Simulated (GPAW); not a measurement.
# HgSe (I4/mmm) in GPAW: single point with PBE

Aim: the single point of HgSe with PBE.

Program: GPAW 26.7.0. These are calculated values, not measurements. Logs are shortened: lines on timing, memory, paths and dates and some standing lists are left out, and cuts for length are marked. The log counts tension as positive stress, the text compression.

### Step 1. The cell of the first run

It takes space group I4/mmm (No. 139, tetragonal). The conventional cell has a = 4.108 Å, b = 4.108 Å, c = 5.577 Å, α = 90.00°, β = 90.00°, γ = 90.00°. Around Hg (site symmetry 4/mmm) lie 6 Se at 2.79 to 2.90 Å. Around Se (site symmetry 4/mmm) lie 6 Hg at 2.79 to 2.90 Å.

Measurements of this composition are mostly on another form, of space group No. 216.

### Step 2. Single point, PBE (strain = -0.04)

The input, run.py:

```python
from ase.dft.bandgap import bandgap
from ase.io import read, write
from ase.units import Bohr, GPa
from gpaw import GPAW, PW
from gpaw.elf import elf_from_dft_calculation

atoms = read('POSCAR')

calc = GPAW(mode=PW(600),
            xc='PBE',
            kpts={'size': (8, 8, 8), 'gamma': True},
            occupations={'name': 'fermi-dirac', 'width': 0.05},
            nbands=18,
            convergence={'density': 1e-05, 'energy': 1e-05},
            maxiter=150,
            txt='gpaw.txt')
atoms.calc = calc
energy = atoms.get_potential_energy()
forces = atoms.get_forces()
stress = atoms.get_stress()
calc.write('gs.gpw')
write('result.traj', atoms)
print(f'Energy: {energy:.6f} eV')
print('Forces (eV/A):')
print(forces.round(4))
print('Stress (GPa):', (stress / GPa).round(3))
print('Fermi level:', round(calc.get_fermi_level(), 4), 'eV')
print(f'Gap: {bandgap(calc)[0]:.4f} eV, direct: {bandgap(calc, direct=True)[0]:.4f} eV')

# fields on the real-space grid
write('density.cube', atoms, data=calc.get_pseudo_density() * Bohr**3)
write('potential.cube', atoms, data=calc.get_electrostatic_potential())
write('elf.cube', atoms, data=elf_from_dft_calculation(calc).data)
```

The input, POSCAR:

```
HgSe
1.0
    0.0000000000      2.9046120000      2.7884275200
    2.9046120000      0.0000000000      2.7884275200
    2.9046120000      2.9046120000      0.0000000000
Hg Se
1 1
Direct
    0.0000000000      0.0000000000      0.0000000000
    0.5000000000      0.5000000000      0.5000000000
```

Potentials or basis: GPAW PAW data sets (gpaw-data 1.2.1), pw.

Launch:

```sh
OMP_NUM_THREADS=1 python run.py
```

gpaw.txt:

```text
__  _  _
 | _ |_)|_||  |
 |__||  | ||/\| - 26.7.0

Input parameters:
  mode=PW(ecut=600.0),
  convergence={'density': 1e-05, 'energy': 1e-05},
  kpts=MonkhorstPack(size=(8, 8, 8), gamma=True),
  maxiter=150,
  nbands=18,
  occupations=Occupations(name='fermi-dirac', width=0.05),
  xc=XC(name='PBE')

Diagonalizing LCAO Hamiltonian
Converting LCAO to pw mode

                Se

       Hg

Atoms  # Å, Bohr magnetons
|   | symbol |        x |        y |        z |    initial magnetic moments |
|---|--------|----------|----------|----------|-----------------------------|
| 0 |     Hg | 0.000000 | 0.000000 | 0.000000 | ( 0.0000,  0.0000,  0.0000) |
| 1 |     Se | 2.904612 | 2.904612 | 2.788428 | ( 0.0000,  0.0000,  0.0000) |

Unit cell  # Å
| periodic |        x |        y |        z |  lengths |    angles |
|----------|----------|----------|----------|----------|-----------|
|      yes | 0.000000 | 2.904612 | 2.788428 | 4.026425 | 59.329651 |
|      yes | 2.904612 | 0.000000 | 2.788428 | 4.026425 | 59.329651 |
|      yes | 2.904612 | 2.904612 | 0.000000 | 4.107742 | 61.340698 |

Number of symmetries: 16
Symmetry operations  # r_c * U_cc + t_c -> r_c
|    | kind |            matrix            |
|----|------|------------------------------|
|  0 |  σ   |  1, 0, 0,  1, 0,-1,  1,-1, 0 |
|  1 |  E   |  1, 0, 0,  0, 1, 0,  0, 0, 1 |
|  2 |  C4  |  1, 0,-1,  1, 0, 0,  1,-1, 0 |
|  3 |  σ   |  1, 0,-1,  0, 1,-1,  0, 0,-1 |
|  4 |  σ   |  0, 1, 0,  1, 0, 0,  0, 0, 1 |
|  5 |  C4  |  0, 1, 0,  0, 1,-1, -1, 1, 0 |
|  6 |  C2  |  0, 1,-1,  1, 0,-1,  0, 0,-1 |
|  7 |  σ   |  0, 1,-1,  0, 1, 0, -1, 1, 0 |
|  8 |  C2  |  0,-1, 1,  0,-1, 0,  1,-1, 0 |
|  9 |  σ   |  0,-1, 1, -1, 0, 1,  0, 0, 1 |
| 10 |  S4  |  0,-1, 0,  0,-1, 1,  1,-1, 0 |
| 11 |  C2  |  0,-1, 0, -1, 0, 0,  0, 0,-1 |
| 12 |  C2  | -1, 0, 1,  0,-1, 1,  0, 0, 1 |
| 13 |  S4  | -1, 0, 1, -1, 0, 0, -1, 1, 0 |
| 14 |  i   | -1, 0, 0,  0,-1, 0,  0, 0,-1 |
| 15 |  C2  | -1, 0, 0, -1, 0, 1, -1, 1, 0 |

BZ-sampling:
  Number of BZ points: 512
  Number of IBZ points: 59

  Monkhorst-Pack size: [8, 8, 8]
  Monkhorst-Pack shift: [0.0625, 0.0625, 0.0625]

K-points  # in reciprocal-cell coordinates
|     |                                coordinates |     weight |
|-----|--------------------------------------------|------------|
|   0 | (  0.00000000,   0.00000000,   0.00000000) | 0.00195312 |
|   1 | (  0.12500000,   0.00000000,   0.12500000) | 0.00781250 |
|   2 | (  0.12500000,   0.12500000,   0.00000000) | 0.00390625 |
|   3 | (  0.12500000,   0.12500000,   0.12500000) | 0.01562500 |
|   4 | (  0.12500000,   0.12500000,   0.25000000) | 0.00781250 |
|   5 | (  0.25000000,  -0.25000000,   0.50000000) | 0.00390625 |
|   6 | (  0.25000000,   0.00000000,   0.25000000) | 0.00781250 |
|   7 | (  0.25000000,   0.12500000,   0.12500000) | 0.01562500 |
|   8 | (  0.25000000,   0.12500000,   0.25000000) | 0.03125000 |
|   9 | (  0.25000000,   0.12500000,   0.37500000) | 0.01562500 |
| ... |                                            |            |
|  58 | (  0.50000000,   0.50000000,   0.50000000) | 0.00781250 |

Plane wave coefficients: 1604
Cutoff: 600.0 eV

Spin-components: 1 (collinear spins)
Bands:           18
Projectors:      11
Spin-degeneracy: 2
Datatype:        complex128

Parallelization:
  kpt:    1
  domain: 1
  band:   1

Density:
  Valence electrons: 24.0
  Components: 1
  Grid points: [24 24 24]
  Charge: 0.0  # |e|

Potential:
  Grid points: [24 24 24]

species:
  Hg:
    name:    Mercury
    Z:       80.0
    valence: 18
    core:    62
    charge:  0.0  # [|e|]
    compensation charges:
      type: gauss
      rc: 0.41  # [Å]
      lmax: 2
    cutoffs:
      filter: 2.17  # [Å]
      core: 2.06  # [Å]
    projectors
    | kind |    occ | energy [eV] | rcut [Å] |
    |------|--------|-------------|----------|
    |   6s |  2.000 |      -6.783 |    1.307 |
    |   5p |  6.000 |     -66.572 |    1.291 |
    |   6p |  0.000 |      -1.056 |    1.291 |
    |   5d | 10.000 |      -9.891 |    1.302 |
    |    s |        |      20.429 |    1.307 |
    |    d |        |      17.320 |    1.302 |

    Using partial waves for Hg as LCAO basis

  Se:
    name:    Selenium
    Z:       34.0
    valence: 6
    core:    28
    charge:  0.0  # [|e|]
    compensation charges:
      type: gauss
      rc: 0.27  # [Å]
      lmax: 2
    cutoffs:
      filter: 1.77  # [Å]
      core: 2.67  # [Å]
    projectors
    | kind |    occ | energy [eV] | rcut [Å] |
    |------|--------|-------------|----------|
    |   4s |  2.000 |     -17.277 |    0.847 |
    |   4p |  4.000 |      -6.512 |    1.005 |
    |    s |        |       9.935 |    0.847 |
    |    p |        |      20.699 |    1.005 |
    |    d |        |       0.000 |    0.847 |

    Using partial waves for Se as LCAO basis

Reference energy: -599259.310858  # eV

eigensolver:
  PPCG
  Converge bands: occupied
  niter=2

density mixing:
  MSR1-Mixer
  Pratt-step length: 0.05
  Maximum mixing coefficient: 0.75
  Old densities: 10
  SVD Regularization: 0.005
  Good broyden scale: 1.0
  Trust region scale: 1.0
  Backstep threshold: 4.0
  History deletion threshold: 6.0
  Fourier metric: weight=20.0, sigma=0.015

occupation numbers:
  Fermi-Dirac:
    width: 0.0500  # eV

poisson solver:
  ecut: 4800.0  # eV

xc functional:
  name: PBE with 2 nearest neighbor stencil

convergence criteria:
- Maximum integral of absolute [dens]ity change: 1e-05 electrons / valence electron
- Maximum [total energy] change in last 3 cyles: 1e-05 eV / valence electron
- Maximum integral of absolute [eigenst]ate change: 4e-08 eV^2 / valence electron
maximum number of iterations: 150

SCF iterations
|iter     | |      energy | eigst |  dens |
|---------|-|-------------|-------|-------|
|iter:   1| |   -4.771533 | -0.24 |       |
|iter:   2| |   -4.706694 | -2.38 | -1.36 |
|iter:   3| |   -4.547691 | -1.95 | -1.41 |
|iter:   4| |   -4.562408 | -2.71 | -1.92 |
|iter:   5| |   -4.567604 | -3.18 | -2.30 |
|iter:   6| |   -4.567893 | -4.69 | -3.30 |
|iter:   7| |   -4.567944 | -5.22 | -3.79 |
|iter:   8| |   -4.567944c| -7.32 | -4.48 |
|iter:   9| |   -4.567944c| -7.48c| -5.01c|

Converged in 9 steps
Energy contributions relative to reference atoms: (reference = -599259.310858)

Energy contributions:
  Kinetic:          29.513048
  Coulomb:         -24.143038
  Zero:             -2.213335
  External:          0.000000
  Xc:               -7.720727
  Entropy:          -0.007786
  Spinorbit:         0.000000
  ----------------------------
  Free energy:      -4.571837
  Extrapolated:     -4.567944

dipole moment: (-19.951324, -19.951324, -19.153271)  # |e|*Ang

Fermi level: 6.273
Eigenvalues  # (at kpt = [0.000, 0.000, 0.000])
| band index |      eig [eV] | occ [0-2] |
|------------|---------------|-----------|
|          0 |       -56.812 |     2.000 |
|        ... |               |           |
|          5 |        -0.426 |     2.000 |
|          6 |        -0.426 |     2.000 |
|          7 |        -0.381 |     2.000 |
|          8 |        -0.322 |     2.000 |
|          9 |         4.929 |     2.000 |
|         10 |         5.040 |     2.000 |
|         11 |         5.218 |     2.000 |
|         12 |         5.218 |     2.000 |
|         13 |        15.366 |     0.000 |
|         14 |        15.366 |     0.000 |
|         15 |        15.506 |     0.000 |
|         16 |        15.667 |     0.000 |
|         17 |        15.667 |     0.000 |

No gap
No difference between direct/indirect transitions

Forces  # eV/Ang
|       x |       y |       z |
|---------|---------|---------|
| 0.00000 | 0.00000 | 0.00000 |  # Hg   0
| 0.00000 | 0.00000 | 0.00000 |  # Se   1

Stress tensor  # eV/Ang^3
|         x |         y |         z |
|-----------|-----------|-----------|
| -0.011780 |  0.000000 |  0.000000 |
|  0.000000 | -0.011780 |  0.000000 |
|  0.000000 |  0.000000 | -0.025626 |

# Writing to gs.gpw (mode='')
```

It took 32 s on 1 thread of Arm Neoverse V2, shared host; peak memory 0.18 GiB.

What came out:

- Free energy: -4.5718 eV
- Pressure: 2.6 GPa
- Band gap on the k mesh: none (metal or under the smearing width)

Levels at points of the mesh, in eV from the Fermi level:
```
           k point  band 10  band 11  band 12  band 13  band 14
(0.00, 0.00, 0.00)    -1.34    -1.23    -1.06    -1.06     9.09
(0.50, 0.00, 0.50)    -4.51    -2.71    -2.30    -2.03     6.13
(0.50, 0.50, 0.00)    -4.57    -2.61    -2.61    -2.21     5.88
(0.50, 0.50, 0.50)    -5.29     0.00     0.23     2.69     4.70
```

Caveat: the density grid can change from cell to cell, which puts small steps into energies and stress. Spin-orbit coupling is left out, which matters for the levels of Hg.
